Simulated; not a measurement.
# KHF2: the band gap up the ladder of functionals

One table from this session's results is given with a row withheld; the runs are named, their logs left out.

The runs shown are made with an electronic-structure code. PAW datasets, plane waves. No spin polarisation and no zero-point or thermal motion.

## The structure to begin with

The cell was relaxed beforehand with r2SCAN.

The symmetry is I4/mcm (No. 140, tetragonal); a = 5.612 Å, c = 6.729 Å in the conventional setting, 13.25 Å³ an atom. K has 8 F at 2.74 Å; H has 2 F at 1.14 Å; F has 1 H at 1.14 Å.

The structure in full:

```xyz
8
Lattice="-2.8060 2.8060 3.3646 2.8060 -2.8060 3.3646 2.8060 2.8060 -3.3646" Properties=species:S:1:pos:R:3 pbc="T T T"
K     0.0000    0.0000    1.6823
K     0.0000    0.0000    5.0468
H     0.0000    2.8060    0.0000
H     2.8060    0.0000    0.0000
F     0.8048    3.6108    0.0000
F     2.0012    0.8048    0.0000
F     2.0012   -0.8048    3.3646
F     0.8048    2.0012    3.3646
```

The first run:

input.yaml

```yaml
crystal:
  lattice:
    - [-2.8059761915, 2.8059761915, 3.3645598693]
    - [2.8059761915, -2.8059761915, 3.3645598693]
    - [2.8059761915, 2.8059761915, -3.3645598693]
  atoms:
    - { symbol: K, position: [0.25, 0.25, 0.0] }
    - { symbol: K, position: [0.75, 0.75, 0.0] }
    - { symbol: H, position: [0.5, 0.0, 0.5] }
    - { symbol: H, position: [0.0, 0.5, 0.5] }
    - { symbol: F, position: [0.643410784, 0.143410784, 0.7868215679] }
    - { symbol: F, position: [0.143410784, 0.356589216, 0.5] }
    - { symbol: F, position: [0.356589216, 0.856589216, 0.2131784321] }
    - { symbol: F, position: [0.856589216, 0.643410784, 0.5] }
kpoints:
  mp_grid: { grid: [6, 6, 6] }
  band_path:
    path:
      - [[0.0, 0.0, 0.0], [5.694948313378e-18, -5.694948313378e-18, 0.5], [0.25, 0.25, 0.25], [-7.656091684883e-18, 0.5, 7.656091684883e-18], [0.0, 0.0, 0.0], [0.5, 0.5, -0.5], [0.423880728474, 0.576119271526, -0.423880728474]]
      - [[-0.423880728474, 0.423880728474, 0.423880728474], [0.0, 0.0, 0.0]]
      - [[5.694948313378e-18, -5.694948313378e-18, 0.5], [-0.347761456948, 0.347761456948, 0.5]]
      - [[0.5, 0.5, -0.347761456948], [0.5, 0.5, -0.5]]
    npoints: 10
hamiltonian:
  xc: pbe
scf:
  occupations: { method: fermi_dirac, width: 0.02 }
  n_extra_bands: 6
output:
  forces: true
  stress: true
  eigenvalues: true
```

The run is started by

```sh
$ dft run input.yaml --threads 2 --pin off --max-ram 29491MiB --backend cpu --events-out ev --progress --plain --runs-dir out
```

Among the steps run: PBE band path; r2SCAN at the same geometry; Single point with HSE06; PBE0 at the same geometry.

One table of the session follows, with a row left open; its other results are not shown here.

```
 level  gap (eV)
   PBE      7.26
r2SCAN         ?
 HSE06      9.40
  PBE0     10.18
```

Q: Estimate the row for r2SCAN from the others.

The run gave: gap (eV): 8.00. In the column «gap (eV)» it lies between PBE (7.26) and HSE06 (9.40).

Meshes: PBE 6×6×6, r2SCAN 6×6×6, HSE06 4×4×4, PBE0 4×4×4

In words: The gap runs from 7.26 eV (PBE) to 10.18 eV (PBE0). PBE reaches 77 % of the HSE06 value, and r2SCAN 85 %. PBE0 lies 0.78 eV above HSE06, which differs from it by screening the long-range exchange. The levels disagree on whether the gap is direct.

Limits of these values: Warnings in the runs' records: stress exchange threshold loose, stress scf threshold loose.

Wall time of the runs with 8 atoms in the input: PBE band structure, 4 s on 2 threads; r2SCAN single point, 5.3 s on 2 threads; PBE0 single point, 30 s on one NVIDIA H100 GPU, with 2 threads; HSE06 single point, 69 s on one NVIDIA H100 GPU, with 2 threads. They ran on 2 threads of AMD EPYC 7R13 (Zen 3), plus one NVIDIA H100 GPU for 2 of the runs. Each time covers all that its run computed. The hosts were shared with other jobs. The program was a development build.
